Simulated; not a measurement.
# MoPdRu₂: what symmetry allows forces and stress to be

```xyz
4
Lattice="2.7198 0.0000 0.0000 -1.3599 2.3554 0.0000 0.0000 0.0000 8.5893" Properties=species:S:1:pos:R:3 pbc="T T T"
Mo    0.0000    0.0000    0.0000
Ru    1.3599    0.7851    1.9433
Ru    1.3599    0.7851    6.6460
Pd    0.0000    0.0000    4.2947
```

All numbers below come from an electronic-structure code, DFT PBE, scalar-relativistic, plane waves, PAW.

Plane waves to 420 eV, a k mesh through Γ of 18×18×6 on the computed 4-atom cell and Gaussian smearing (0.10 eV); no spin polarisation.

This distorted cell has space group P-6m2, with 12 operations.

Task: Without a calculation: in which directions can each atom feel a force?

Result: A force must be left unchanged by every operation that keeps its atom in place, so it lies in the space that those operations leave fixed. Atoms that the group maps onto each other feel forces of one size.
| atom | site symmetry | operations at the site | equivalent to atom | allowed force (Cartesian) |
| --- | --- | --- | --- | --- |
| Mo1 | -6m2 | 12 | 1 | none |
| Ru2 | 3m. | 6 | 2 | along (0.00, 0.00, 1.00) |
| Ru3 | 3m. | 6 | 2 | along (0.00, 0.00, 1.00) |
| Pd4 | -6m2 | 12 | 4 | none |

That leaves 1 independent force component of 12. A relaxation in this cell that keeps the symmetry moves the atoms in these directions alone.

Task: And the stress tensor?

Result: It must be invariant under the point group, which leaves 2 independent components: yz, xz, xy vanish; xx = yy.

Task: Do the computed values obey this?

Result: Yes. Forces (eV/Å):
```
Mo1  0.000  0.000  0.000
Ru2  0.000  0.000  2.947
Ru3  0.000  0.000 -2.947
Pd4  0.000  0.000  0.000
```

Stress (GPa, compression positive, xx yy zz yz xz xy): 23.90 23.90 34.44 0.00 0.00 0.00. The program imposes the same operations on density, forces and stress, so this confirms the analysis and is no independent test of the calculation.

Spin polarisation was left out, and a magnetic state may lie lower.

The PBE single point behind this (4 atoms in its input) took 14 s (wall time) on one thread (processor not recorded). The program was a development build.
